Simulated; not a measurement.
# Fe under changes of volume

One of the cells (10.054 Å³/atom); the others are scaled copies at fixed shape and fractional positions:

```
Fe
1.0
     2.45028    0.00000    0.00000
    -1.22514    2.12200    0.00000
     0.00000    0.00000    3.86738
Fe
2
Direct
  0.66667 0.33333 0.75000
  0.33333 0.66667 0.25000
```

This isn't the form of Fe at room conditions, which is bcc.

- Program: an electronic-structure code
- Functional: r2SCAN
- Potentials or basis: all-electron LAPW, scalar-relativistic
- Cutoff: 334 eV (chosen from the basis error)
- Basis error allowed: 0.001 eV/atom
- k mesh: 12 × 12 × 7
- Occupations: fermi-dirac, width 0.05 eV
- Spin: collinear spin, ferromagnetic start
- Starting moments: [3.0, 3.0] μB

| volume (Å³/atom) | energy over the lowest point (meV/atom) | pressure (GPa) | moment (μB per cell) |
| --- | --- | --- | --- |
| 9.463 | 246.50 | 36.0 | 0.00 |
| 9.660 | ? | ? | ? |
| 9.857 | 171.66 | 56.8 | 5.17 |
| 10.054 | 106.04 | 49.7 | 5.24 |
| 10.251 | 48.95 | 43.0 | 5.29 |
| 10.448 | 0.00 | 36.7 | 5.33 |

Problem. What does the run at 9.660 Å³/atom give?

Solution. Energy over the lowest point 245.97 meV/atom; pressure 63.8 GPa; moment 5.07 μB per cell.

The energies don't lie on one smooth curve, so no fit is given. The run at 9.463 Å³/atom lies farthest off; its moment of 0.00 μB against 5.07 to 5.33 μB shows that it ended in another magnetic state.

Energies are extrapolated to zero smearing.

Caveats: the starting moments weren't kept (some runs).

Cost: 6 timed runs behind this (r2SCAN single point; inputs of 2 atoms) needed 19 s to 2.5 min of wall time each (median 29 s), on 2 threads of Intel Xeon 6975P-C (Granite Rapids). Launch command: `dft run input.yaml --threads 2 --pin off --max-ram 6144MiB --backend cpu --events-out ev --progress --plain --runs-dir out`. The hosts were shared, and the program was a development build.
